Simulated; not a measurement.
Crystal: CrB2.

```
Cr B
1.0
     2.97000    0.00000    0.00000
    -1.48500    2.57210    0.00000
     0.00000    0.00000    3.07000
Cr B
1 2
Direct
  0.00000 0.00000 0.00000
  0.66667 0.33333 0.50000
  0.33333 0.66667 0.50000
```

Program: an electronic-structure code. Alike in all runs: potentials or basis built-in PAW; spin collinear, ferromagnetic start; cell as given; k mesh 5 × 5 × 5; smearing fermi-dirac 0.05 eV; the mesh is coarse, so values aren't converged.

Problem. Order these runs on this cell by their pressure, lowest first.
A. level r2SCAN0; cutoff (eV) 500
B. level B3LYP; cutoff (eV) 420
C. level PBEsol0; cutoff (eV) 420
D. level r2SCANh; cutoff (eV) 500
E. level HSEsol; cutoff (eV) 420; points for each segment of the path 4

Solution. C (-5.2 GPa), E (-3.6 GPa), D (0.0 GPa), A (1.8 GPa), B (5.1 GPa).

Caveats: all runs use coarse meshes; the magnetic or orbital state may not be the lowest; a cell with one magnetic atom can't hold antiferromagnetic order, which such compounds often take; the PAW data sets come from PBE, with cores solved anew for the run's functional, which leaves a small shift of forces and pressure; the thresholds are loose for stress.

Cost: 5 timed runs behind this (inputs of 3 atoms) took 21 s to 1.7 min of wall time each (median 26 s), on 2 threads of AMD EPYC 7R13 (Zen 3) or Intel Xeon Platinum 8488C (Sapphire Rapids), plus one NVIDIA H100 GPU for 4 of the runs. The hosts were shared with other jobs. The program was a development build.
